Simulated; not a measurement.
# Ca2Si: Coordination and ⁴³Ca quadrupole coupling

Cell: a computed structure from the Materials Project (it need not be an observed phase), taken as it stands.

```yaml
crystal:
  lattice:
    - [7.60545, 0.00000, 0.00000]
    - [0.00000, 4.83215, 0.00000]
    - [0.00000, 0.00000, 9.02186]
  atoms:
    - { symbol: Ca, position: [0.34566, 0.75000, 0.07507] }
    - { symbol: Ca, position: [0.65434, 0.25000, 0.92493] }
    - { symbol: Ca, position: [0.84566, 0.75000, 0.42493] }
    - { symbol: Ca, position: [0.15434, 0.25000, 0.57507] }
    - { symbol: Ca, position: [0.01909, 0.25000, 0.17859] }
    - { symbol: Ca, position: [0.98091, 0.75000, 0.82141] }
    - { symbol: Ca, position: [0.51909, 0.25000, 0.32141] }
    - { symbol: Ca, position: [0.48091, 0.75000, 0.67859] }
    - { symbol: Si, position: [0.75305, 0.25000, 0.60401] }
    - { symbol: Si, position: [0.24695, 0.75000, 0.39599] }
    - { symbol: Si, position: [0.25305, 0.25000, 0.89599] }
    - { symbol: Si, position: [0.74695, 0.75000, 0.10401] }
```

Atom numbers follow the list; atoms alike are taken as one site, whose name carries the number of the first.

Level of theory: DFT, r2SCAN, plane waves and PAW, scalar-relativistic, 500 eV cutoff, Γ-centred 4×6×3 k-points, Fermi–Dirac smearing 0.02 eV.

Q(⁴³Ca) = -40.80 mb.

**Question.** Rank these Ca sites by |C_Q|, smallest first.
A. Ca5: 3 Si at 3.11–3.25 Å; also 5 Ca at 3.54–3.60 Å, 2 Si at 3.56 Å
B. Ca1: 4 Si at 2.99–3.06 Å, 8 Ca at 3.54–3.72 Å

**Answer.** A (1.01 MHz, η = 0.45), B (1.30 MHz, η = 0.10).

Like point charges on the first shell alone (each adding as 1/d³) would put Ca5 above Ca1: the kind of neighbour, the covalent part of each bond and the atoms beyond the first shell count as well.

Timing: the run behind this (12 atoms in its input) took 33 s of wall time on one thread of Intel Xeon 6975P-C (Granite Rapids). Launch command: `dft run input.yaml --threads 1 --pin off --max-ram 2560MiB --backend cpu --events-out ev --progress --plain --runs-dir out`. The host was shared with other jobs. The program was a development build.
